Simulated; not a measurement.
The system is AlAu.

```
Au Al
1.0
     3.22394    0.00000    0.00000
     0.00000    3.22394    0.00000
     0.00000    0.00000    3.22394
Au Al
1 1
Direct
  0.50000 0.50000 0.50000
  0.00000 0.00000 0.00000
```

The cell comes from a database or a generator and needn't be the stable form of this composition.

Program: an electronic-structure code. Alike in all runs: potentials or basis built-in PAW; no spin polarisation; cell as given; k mesh 4 × 4 × 4; smearing fermi-dirac 0.05 eV; the mesh is coarse, so values aren't converged. Hardware: 1 × NVIDIA H100 80GB HBM3 with 2 threads of AMD EPYC 7R13 Processor (Zen 3) (shared host).

Order these runs on this cell by their wall time, lowest first.
A. task band structure; level HSE03; cutoff (eV) 420; points for each segment of the path 4
B. task single point; level r2SCANh; cutoff (eV) 500
C. task single point; level PBEsol0; cutoff (eV) 420

C (7.8 s), B (24 s), A (50 s).

Caveats: all runs use coarse meshes.
